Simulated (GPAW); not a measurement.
# SnS2 (Berndtite-2T) (P-3m1) in GPAW: a series of runs, part 3 of 3

GPAW 26.7.0.

## Step 4: Band structure, PBEsol

File run.py:

```python
from ase.dft.bandgap import bandgap
from ase.io import read, write
from ase.units import GPa
from gpaw import GPAW, PW, setup_paths

setup_paths.insert(0, '.')

atoms = read('SnS2.xyz')

calc = GPAW(mode=PW(600),
            xc='PBEsol',
            kpts={'size': (8, 8, 5), 'gamma': True},
            occupations={'name': 'fermi-dirac', 'width': 0.05},
            nbands=24,
            convergence={'density': 1e-05, 'energy': 1e-05},
            maxiter=150,
            txt='gpaw.txt')
atoms.calc = calc
energy = atoms.get_potential_energy()
forces = atoms.get_forces()
stress = atoms.get_stress()
calc.write('gs.gpw')
write('result.traj', atoms)
print(f'Energy: {energy:.6f} eV')
print('Forces (eV/A):')
print(forces.round(4))
print('Stress (GPa):', (stress / GPa).round(3))
print('Fermi level:', round(calc.get_fermi_level(), 4), 'eV')
print(f'Gap: {bandgap(calc)[0]:.4f} eV, direct: {bandgap(calc, direct=True)[0]:.4f} eV')

path = atoms.cell.bandpath('GMKGALHA,LM,KH', npoints=60, eps=1e-4)
bs_calc = calc.fixed_density(kpts=path, symmetry='off', nbands=38,
                             convergence={'bands': 'CBM+6.0', 'eigenstates': 1e-6}, txt='bands.txt')
bs = bs_calc.band_structure()
bs.write('bs.json')
print(f'Gap on the path: {bandgap(bs_calc)[0]:.4f} eV')
```

File SnS2.xyz:

```xyz
3
Lattice="3.6390000000 0.0000000000 0.0000000000 -1.8195000000 3.1514664444 0.0000000000 0.0000000000 0.0000000000 5.8680000000" Properties=species:S:1:pos:R:3 pbc="T T T"
Sn     0.0000000000      0.0000000000      0.0000000000
S      1.8195000002      1.0504888147      4.4010000000
S     -0.0000000002      2.1009776297      1.4670000000
```

Potentials or basis: PAW data sets generated in the run's folder for this functional, pw.

The run is started by

```bash
$ gpaw-setup -f PBEsol S Sn
$ OMP_NUM_THREADS=1 python run.py
```

gpaw.txt:

```text
__  _  _
 | _ |_)|_||  |
 |__||  | ||/\| - 26.7.0

Input parameters:
  mode=PW(ecut=600.0),
  convergence={'density': 1e-05, 'energy': 1e-05},
  kpts=MonkhorstPack(size=(8, 8, 5), gamma=True),
  maxiter=150,
  nbands=24,
  occupations=Occupations(name='fermi-dirac', width=0.05),
  xc=XC(name='PBEsol')

Diagonalizing LCAO Hamiltonian
Converting LCAO to pw mode

            S

         S

       Sn

Atoms  # Å, Bohr magnetons
|   | symbol |         x |        y |        z |    initial magnetic moments |
|---|--------|-----------|----------|----------|-----------------------------|
| 0 |     Sn |  0.000000 | 0.000000 | 0.000000 | ( 0.0000,  0.0000,  0.0000) |
| 1 |      S |  1.819500 | 1.050489 | 4.401000 | ( 0.0000,  0.0000,  0.0000) |
| 2 |      S | -0.000000 | 2.100978 | 1.467000 | ( 0.0000,  0.0000,  0.0000) |

Unit cell  # Å
| periodic |         x |        y |        z |  lengths |     angles |
|----------|-----------|----------|----------|----------|------------|
|      yes |  3.639000 | 0.000000 | 0.000000 | 3.639000 |  90.000000 |
|      yes | -1.819500 | 3.151466 | 0.000000 | 3.639000 |  90.000000 |
|      yes |  0.000000 | 0.000000 | 5.868000 | 5.868000 | 120.000000 |

Number of symmetries: 12
Symmetry operations  # r_c * U_cc + t_c -> r_c
|    | kind |            matrix            |
|----|------|------------------------------|
|  0 |  σ   |  1, 1, 0,  0,-1, 0,  0, 0, 1 |
|  1 |  S6  |  1, 1, 0, -1, 0, 0,  0, 0,-1 |
|  2 |  E   |  1, 0, 0,  0, 1, 0,  0, 0, 1 |
|  3 |  C2  |  1, 0, 0, -1,-1, 0,  0, 0,-1 |
|  4 |  C2  |  0, 1, 0,  1, 0, 0,  0, 0,-1 |
|  5 |  C3  |  0, 1, 0, -1,-1, 0,  0, 0, 1 |
|  6 |  S6  |  0,-1, 0,  1, 1, 0,  0, 0,-1 |
|  7 |  σ   |  0,-1, 0, -1, 0, 0,  0, 0, 1 |
|  8 |  σ   | -1, 0, 0,  1, 1, 0,  0, 0, 1 |
|  9 |  i   | -1, 0, 0,  0,-1, 0,  0, 0,-1 |
| 10 |  C3  | -1,-1, 0,  1, 0, 0,  0, 0, 1 |
| 11 |  C2  | -1,-1, 0,  0, 1, 0,  0, 0,-1 |

BZ-sampling:
  Number of BZ points: 320
  Number of IBZ points: 40

  Monkhorst-Pack size: [8, 8, 5]
  Monkhorst-Pack shift: [0.0625, 0.0625, 0.0]

K-points  # in reciprocal-cell coordinates
|     |                                coordinates |     weight |
|-----|--------------------------------------------|------------|
|   0 | (  0.00000000,   0.00000000,   0.00000000) | 0.00312500 |
|   1 | (  0.00000000,   0.00000000,   0.20000000) | 0.00625000 |
|   2 | (  0.00000000,   0.00000000,   0.40000000) | 0.00625000 |
|   3 | (  0.12500000,   0.00000000,  -0.40000000) | 0.01875000 |
|   4 | (  0.12500000,   0.00000000,  -0.20000000) | 0.01875000 |
|   5 | (  0.12500000,   0.00000000,   0.00000000) | 0.01875000 |
|   6 | (  0.12500000,   0.00000000,   0.20000000) | 0.01875000 |
|   7 | (  0.12500000,   0.00000000,   0.40000000) | 0.01875000 |
|   8 | (  0.25000000,  -0.12500000,   0.00000000) | 0.01875000 |
|   9 | (  0.25000000,  -0.12500000,   0.20000000) | 0.03750000 |
| ... |                                            |            |
|  39 | (  0.50000000,   0.50000000,   0.40000000) | 0.01875000 |

Plane wave coefficients: 2297
Cutoff: 600.0 eV

Spin-components: 1 (collinear spins)
Bands:           24
Projectors:      16
Spin-degeneracy: 2
Datatype:        complex128

Parallelization:
  kpt:    1
  domain: 1
  band:   1

Density:
  Valence electrons: 26.0
  Components: 1
  Grid points: [21 21 35]
  Charge: 0.0  # |e|

Potential:
  Grid points: [21 21 35]

species:
  Sn:
    name:    Tin
    Z:       50.0
    valence: 14
    core:    36
    charge:  0.0  # [|e|]
    compensation charges:
      type: gauss
      rc: 0.38  # [Å]
      lmax: 2
    cutoffs:
      filter: 2.23  # [Å]
      core: 2.35  # [Å]
    projectors
    | kind |    occ | energy [eV] | rcut [Å] |
    |------|--------|-------------|----------|
    |   5s |  2.000 |     -10.584 |    1.201 |
    |   5p |  2.000 |      -3.711 |    1.270 |
    |   4d | 10.000 |     -25.798 |    1.185 |
    |    s |        |      16.628 |    1.201 |
    |    p |        |      23.501 |    1.270 |
    |    d |        |       1.413 |    1.185 |

    Using partial waves for Sn as LCAO basis

  S:
    name:    Sulfur
    Z:       16.0
    valence: 6
    core:    10
    charge:  0.0  # [|e|]
    compensation charges:
      type: gauss
      rc: 0.24  # [Å]
      lmax: 2
    cutoffs:
      filter: 1.77  # [Å]
      core: 1.66  # [Å]
    projectors
    | kind |    occ | energy [eV] | rcut [Å] |
    |------|--------|-------------|----------|
    |   3s |  2.000 |     -17.192 |    0.974 |
    |   3p |  4.000 |      -6.978 |    0.979 |
    |    s |        |      10.020 |    0.974 |
    |    p |        |      20.234 |    0.979 |
    |    d |        |       0.000 |    0.900 |

    Using partial waves for S as LCAO basis

Reference energy: -189616.302005  # eV

eigensolver:
  PPCG
  Converge bands: occupied
  niter=2

density mixing:
  MSR1-Mixer
  Pratt-step length: 0.05
  Maximum mixing coefficient: 0.75
  Old densities: 10
  SVD Regularization: 0.005
  Good broyden scale: 1.0
  Trust region scale: 1.0
  Backstep threshold: 4.0
  History deletion threshold: 6.0
  Fourier metric: weight=20.0, sigma=0.015

occupation numbers:
  Fermi-Dirac:
    width: 0.0500  # eV

poisson solver:
  ecut: 4800.0  # eV

xc functional:
  name: PBEsol with 2 nearest neighbor stencil

convergence criteria:
- Maximum integral of absolute [dens]ity change: 1e-05 electrons / valence electron
- Maximum [total energy] change in last 3 cyles: 1e-05 eV / valence electron
- Maximum integral of absolute [eigenst]ate change: 4e-08 eV^2 / valence electron
maximum number of iterations: 150

SCF iterations
|iter     | |      energy | eigst |  dens |
|---------|-|-------------|-------|-------|
|iter:   1| |  -14.894661 | +0.14 |       |
|iter:   2| |  -14.812896 | -1.78 | -1.17 |
|iter:   3| |  -14.505411 | -1.68 | -1.21 |
|iter:   4| |  -14.470302 | -2.50 | -1.65 |
|iter:   5| |  -14.469012 | -4.03 | -2.05 |
|iter:   6| |  -14.468548 | -4.10 | -2.37 |
|iter:   7| |  -14.468551 | -5.78 | -3.39 |
|iter:   8| |  -14.468552c| -6.91 | -3.95 |
|iter:   9| |  -14.468553c| -8.01c| -4.56 |
|iter:  10| |  -14.468553c| -8.57c| -5.39c|

Converged in 10 steps
Energy contributions relative to reference atoms: (reference = -189616.302005)

Energy contributions:
  Kinetic:          20.425989
  Coulomb:         -18.697949
  Zero:              0.095527
  External:          0.000000
  Xc:              -16.292120
  Entropy:          -0.000000
  Spinorbit:         0.000000
  ----------------------------
  Free energy:     -14.468553
  Extrapolated:    -14.468553

dipole moment: (-6.061485, -10.498800, -19.548663)  # |e|*Ang

Fermi level: 5.409
Eigenvalues  # (at kpt = [0.000, 0.000, 0.000])
| band index |      eig [eV] | occ [0-2] |
|------------|---------------|-----------|
|          0 |       -16.182 |     2.000 |
|        ... |               |           |
|          5 |        -9.199 |     2.000 |
|          6 |        -7.080 |     2.000 |
|          7 |        -1.010 |     2.000 |
|          8 |         4.041 |     2.000 |
|          9 |         4.041 |     2.000 |
|         10 |         4.332 |     2.000 |
[... 8 lines left out ...]
|         19 |        14.097 |     0.000 |
|         20 |        15.188 |     0.000 |
|        ... |               |           |
|         23 |        16.161 |     0.000 |

Gap: 1.381 eV
Transition (v -> c):
  (s=0, k=0, n=12, [0.00, 0.00, 0.00]) -> (s=0, k=39, n=13, [0.50, 0.50, 0.40])
Direct/indirect transitions are different
Direct gap: 1.870 eV
Transition at: (s=0, k=0, n=12, [0.00, 0.00, 0.00])

Forces  # eV/Ang
|        x |       y |        z |
|----------|---------|----------|
| -0.00000 | 0.00000 |  0.00000 |  # Sn   0
| -0.00000 | 0.00000 | -0.07004 |  # S    1
|  0.00000 | 0.00000 |  0.07004 |  # S    2

Stress tensor  # eV/Ang^3
|         x |         y |         z |
|-----------|-----------|-----------|
| -0.005088 |  0.000000 |  0.000000 |
|  0.000000 | -0.005088 | -0.000000 |
|  0.000000 | -0.000000 | -0.006246 |

# Writing to gs.gpw (mode='')
```

Results:

- Free energy: -14.4686 eV
- Pressure: 0.9 GPa
- Largest force: 0.070 eV/Å
- Band gap on the k mesh: 1.38 eV, indirect (least direct gap 1.87 eV)
- Band gap along the path: 1.34 eV, indirect (least direct gap 1.87 eV)

Forces in eV/Å, atoms in the order of the input:
```
Sn   0.000  0.000  0.000
S    0.000  0.000 -0.070
S    0.000  0.000  0.070
```

Levels at the corners of the path, in eV from the valence-band top:
| point | band 9 | band 10 | band 11 | band 12 | band 13 | band 14 | band 15 | band 16 | band 17 | band 18 |
| --- | --- | --- | --- | --- | --- | --- | --- | --- | --- | --- |
| Γ | -0.68 | -0.68 | -0.39 | -0.39 | -0.01 | 1.86 | 3.48 | 5.33 | 5.33 | 8.78 |
| M | -4.49 | -2.82 | -2.63 | -1.09 | -0.31 | 1.64 | 4.32 | 5.76 | 6.02 | 7.53 |
| K | -3.66 | -3.66 | -3.31 | -1.47 | -1.47 | 1.96 | 6.90 | 6.90 | 7.67 | 7.70 |
| Γ | -0.68 | -0.68 | -0.39 | -0.39 | -0.01 | 1.86 | 3.48 | 5.33 | 5.33 | 8.78 |
| A | -2.01 | -0.77 | -0.77 | -0.25 | -0.25 | 3.06 | 3.57 | 5.06 | 5.06 | 8.62 |
| L | -4.95 | -2.46 | -1.86 | -0.78 | -0.68 | 1.42 | 4.53 | 5.39 | 6.21 | 6.87 |
| H | -4.19 | -4.19 | -3.69 | -0.37 | -0.37 | 3.04 | 5.23 | 5.23 | 6.99 | 8.43 |
| A | -2.01 | -0.77 | -0.77 | -0.25 | -0.25 | 3.06 | 3.57 | 5.06 | 5.06 | 8.62 |
| L | -4.95 | -2.46 | -1.86 | -0.78 | -0.68 | 1.42 | 4.53 | 5.39 | 6.21 | 6.87 |
| M | -4.49 | -2.82 | -2.63 | -1.09 | -0.31 | 1.64 | 4.32 | 5.76 | 6.02 | 7.53 |
| K | -3.66 | -3.66 | -3.31 | -1.47 | -1.47 | 1.96 | 6.90 | 6.90 | 7.67 | 7.70 |
| H | -4.19 | -4.19 | -3.69 | -0.37 | -0.37 | 3.04 | 5.23 | 5.23 | 6.99 | 8.43 |

Caveat: spin-orbit coupling is left out, which moves the levels of the heavy elements; this functional lacks dispersion, which binds the layers, so the pressure and a relaxed spacing across them are unreliable.

## Step 5: The runs side by side

```tsv
task	level	potentials or basis	spin	k mesh	cutoff (eV)	band path	band points	spin axis theta (degrees)	spin axis phi (degrees)	soc after scf	grid spacing	gap on the mesh (eV)	largest force (eV/Å)
equation of state	PBE	GPAW PAW data sets (gpaw-data 1.2.1), fd	off	6 × 6 × 3	-	-	-	-	-	-	0.16 Å	-	-
band structure	optPBE-vdW	GPAW PAW data sets (gpaw-data 1.2.1), pw	SOC, no magnetisation	6 × 6 × 3	600	GMKGALHA,LM,KH	100	90	0	second variation	-	1.45	0.49
band structure	PBEsol	PAW data sets generated in the run's folder for this functional, pw	off	8 × 8 × 5	600	GMKGALHA,LM,KH	60	-	-	-	-	1.38	0.07
```

Alike in all rows: cell as given; smearing fermi-dirac 0.05 eV.

Caveats: this functional lacks dispersion, which binds the layers, so the pressure and a relaxed spacing across them are unreliable (some runs); the real-space grid adds noise to forces (some runs); spin-orbit coupling was added after a scalar SCF, so levels and gaps hold it while energy, forces, pressure and moments don't (some runs); this program's spin-orbit splittings come out too wide for heavy elements (some runs); the PAW data sets were made with another functional, which shifts forces and pressure a little (some runs); spin-orbit coupling is left out, which moves the levels of the heavy elements (some runs).

Total energies depend on the potentials used, so only differences within one code and one set of settings carry meaning.
